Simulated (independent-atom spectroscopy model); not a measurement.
## Photoelectron survey of NaZnSb

Material: NaZnSb, density 4.727 g/cm³ (from a cell in the Crystallography Open Database). Simulated without chemical shifts from Dirac-Slater cross sections, dipole angular factors and TPP-2M paths; analyser transmission is flat. The TPP-2M gap parameter is set to 0, which shortens the paths if the solid is an insulator. Listed are full shells bound by more than 14 eV, with kinetic energy above 150 eV and area above 1 % of the strongest (a doublet is listed only if both partners pass the cuts on binding and kinetic energy, and then whole if its stronger partner passes 1 %); Auger lines and the 2s levels of N, O and F are left out, and shallow levels are bands in real solids.

Input settings:

```yaml
task: "xps"
elements: ["Na", "Zn", "Sb"]
counts: [1, 1, 1]
density: 4.727   # g/cm^3
photon_energy: 1486.7   # eV
source_analyser_angle: 60   # deg
valence_electrons: 18
tpp_gap_parameter: 0.0   # eV
```

Conditions: photon energy 1486.7 eV, 60° between source and analyser.

Peaks as binding energy (eV) (assignment, relative intensity): 30.5 (Na 2p, 1.6), 32.1 (Sb 4d5/2, 15.9), 33.3 (Sb 4d3/2, 11.1), 63.5 (Na 2s, 3.7), 88.6 (Zn 3p3/2, 15.8), 91.4 (Zn 3p1/2, 8.2), 95.6 (Sb 4p, 24.4), 139.8 (Zn 3s, 8.9), 153.2 (Sb 4s, 7.1), 528.2 (Sb 3d5/2, 100.0), 537.5 (Sb 3d3/2, 68.7), 766.4 (Sb 3p3/2, 50.7), 812.7 (Sb 3p1/2, 23.4), 940.0 (Sb 3s, 14.8), 1021.8 (Zn 2p3/2, 70.1), 1044.9 (Zn 2p1/2, 34.9), 1070.8 (Na 1s, 30.9), 1196.2 (Zn 2s, 16.6).

Q: How do the shares of the listed intensity compare with the atomic fractions?

A: Sb: 62.4 % of the intensity, 33.3 % of the atoms; Zn: 30.5 % of the intensity, 33.3 % of the atoms; Na: 7.2 % of the intensity, 33.3 % of the atoms. Subshell cross sections and mean free paths differ from peak to peak.
